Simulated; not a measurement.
# ScBi: convergence with smearing width

Input of the first run (smearing width 0.3 eV); the others differ in this setting and in those tied to it:

File input.yaml:

```yaml
crystal:
  lattice:
    - [0.0, 3.0120973178, 3.0120973178]
    - [3.0120973178, 0.0, 3.0120973178]
    - [3.0120973178, 3.0120973178, 0.0]
  atoms:
    - { symbol: Bi, position: [0.0, 0.0, 0.0] }
    - { symbol: Sc, position: [0.5, 0.5, 0.5] }
kpoints:
  mp_grid: { grid: [8, 8, 8] }
scf:
  occupations: { method: fermi_dirac, width: 0.3 }
hamiltonian:
  xc: lda
  pseudopotentials: { kind: all_electron, lapw: { basis_error: 0.001 } }
output:
  forces: true
  stress: true
  eigenvalues: true
```

Potentials or basis: all-electron LAPW, scalar-relativistic.

Launch:

```sh
$ dft run input.yaml --threads 1 --pin off --max-ram 3072MiB --backend cpu --events-out ev --progress --plain --runs-dir out
```

The cell comes from a database or a generator and needn't be the stable form of this composition.

Hardware: 1 thread of Intel(R) Xeon(R) Platinum 8259CL CPU @ 2.50GHz (Skylake/Cascade Lake), on a shared host.

Task: The values tried are 0.3 eV, 0.2 eV, 0.15 eV, 0.1 eV, 0.05 eV, 0.025 eV, 0.01 eV, loosest first. From which on does the energy stay within 1 meV/atom of the tightest run that finished?

Result: From 0.15 eV on.

```csv
smearing width,"energy less the tightest run, at zero smearing (meV/atom)",pressure (GPa),SCF cycles,CPU time (s),peak memory (GiB)
0.3 eV,16.97,-4.12,9,10,0.33
0.2 eV,2.07,-4.41,9,13,0.33
0.15 eV,-0.55,-4.47,9,11,0.33
0.1 eV,-0.85,-4.48,9,13,0.33
0.05 eV,-0.26,-4.47,7,12,0.32
0.025 eV,-0.07,-4.45,7,9,0.33
0.01 eV,0.00,-4.44,7,9.2,0.32
```

Against the tightest run, the pressure stays within 0.1 GPa from 0.2 eV on. Narrower smearing needs a denser k mesh, so at a fixed mesh the narrowest width isn't the most accurate. The tightest run that finished is the yardstick and may itself not be fully converged.

Caveat, for the tightest run too: spin-orbit coupling is left out, which moves the levels of the heavy elements.
